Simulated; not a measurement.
# Cu3Sn under changes of volume

One of the cells (14.652 Å³/atom); the others are scaled copies at fixed shape and fractional positions:

```
Sn Cu
1.0
     0.00000    3.08303    3.08303
     3.08303    0.00000    3.08303
     3.08303    3.08303    0.00000
Sn Cu
1 3
Direct
  0.00000 0.00000 0.00000
  0.25000 0.25000 0.25000
  0.75000 0.75000 0.75000
  0.50000 0.50000 0.50000
```

The cell comes from a database or a generator and needn't be the stable form of this composition.

```yaml
Program: an electronic-structure code
Functional: r2SCAN
Potentials_or_basis: built-in PAW
Cutoff: "500 eV (not typed: the program's choice for these potentials)"
k_mesh: 8 × 8 × 8
Occupations: fermi-dirac, width 0.05 eV
Spin: no spin polarisation
```

| volume (Å³/atom) | energy over the lowest point (meV/atom) | pressure (GPa) |
| --- | --- | --- |
| 13.773 | 2.60 | 2.9 |
| 14.066 | 0.00 | 0.1 |
| 14.359 | 2.17 | -2.4 |
| 14.652 | 8.54 | -4.5 |
| 14.945 | ? | ? |
| 15.238 | 31.82 | -8.1 |
| 15.531 | 47.89 | -9.5 |

Task: What does the run at 14.945 Å³/atom give?

Result: Energy over the lowest point 18.57 meV/atom; pressure -6.4 GPa.

Worked out: A Birch-Murnaghan fit of order 3 (a polynomial in V^(-2/3)) to the other rows has its minimum at 14.07 Å³/atom with B0 = V·E''(V) = 125 GPa and B' = 5.3. It gives 18.57 meV/atom at 14.945 Å³/atom, against the run's 18.57, and -dE/dV = -6.4 GPa, against -6.4.

Energies are extrapolated to zero smearing.

Caveats: the PAW data sets come from PBE, with cores solved anew for the run's functional, which leaves a small shift of forces and pressure.

Cost: 7 timed runs behind this (r2SCAN single point; inputs of 4 atoms) needed 4.6 to 6.7 s of wall time each (median 5.5 s), on 2 threads of Arm Neoverse V2. Launch command: `dft run input.yaml --threads 2 --pin off --max-ram 5632MiB --backend cpu --events-out ev --progress --plain --runs-dir out`. The hosts were shared, so the times are rough. The program was a development build.
